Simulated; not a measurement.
The system is EuCd2P2.

```xyz
5
Lattice="4.3397 0.0000 0.0000 -2.1699 3.7583 0.0000 0.0000 0.0000 7.1326" Properties=species:S:1:pos:R:3 pbc="T T T"
Eu    0.0000    0.0000    0.0000
Cd    0.0000    2.5055    4.5535
Cd    2.1699    1.2528    2.5791
P     0.0000    2.5055    1.7620
P     2.1699    1.2528    5.3707
```

The cell is a database's computed one.

Base run:

| Quantity | Value |
| --- | --- |
| Program | unnamed code |
| Functional | PBEsol |
| Potentials or basis | built-in PAW |
| Cutoff | 420 eV |
| Density cutoff | 1680 eV |
| k mesh | 7 × 7 × 4 |
| Occupations | fermi-dirac, width 0.05 eV |
| Spin | collinear spin, ferromagnetic start |
| Starting moments | [7.0, 0.0, 0.0, 0.0, 0.0] μB |
| Hubbard terms | Eu f U = 5 eV |

Its results: band gap on the k mesh 0.27 eV, direct; pressure -2.2 GPa; net moment 7.00 μB per cell; site moments Eu +6.87; Cd -0.00; P -0.03 μB; largest force 0.078 eV/Å.

The run is repeated on the same cell with these changes: hubbard terms from Eu f U = 5 eV to Eu f U = 1 eV. What comes out?

Band gap on the k mesh none (metal or under the smearing width); pressure -2.8 GPa; net moment 6.99 μB per cell; site moments Eu +6.80; Cd +0.00; P -0.02 μB; largest force 0.033 eV/Å.

Caveats: the magnetic or orbital state may not be the lowest; spin-orbit coupling is left out, which moves the levels of the heavy elements; a cell with one magnetic atom can't hold antiferromagnetic order, which such compounds often take; the PAW data sets come from PBE, with cores solved anew for the run's functional, which leaves a small shift of forces and pressure; the density of states is complete only up to the lowest level of the last band computed; odd divisions of the mesh miss points on the zone boundary, where band edges often lie, so the gap on the mesh can be too wide (some runs).

A k mesh can miss the band edges.

Not every run made on this cell is shown here.

Time and hardware: of two timed runs behind this (inputs of 5 atoms), the shorter took 24 s of wall time and the longer 28 s, on 2 threads of Intel Xeon Platinum 8488C (Sapphire Rapids). Launch command: `dft run input.yaml --threads 2 --pin off --max-ram 5632MiB --backend cpu --events-out ev --progress --plain --runs-dir out`. The hosts were shared, so the times are rough. The program was a development build.
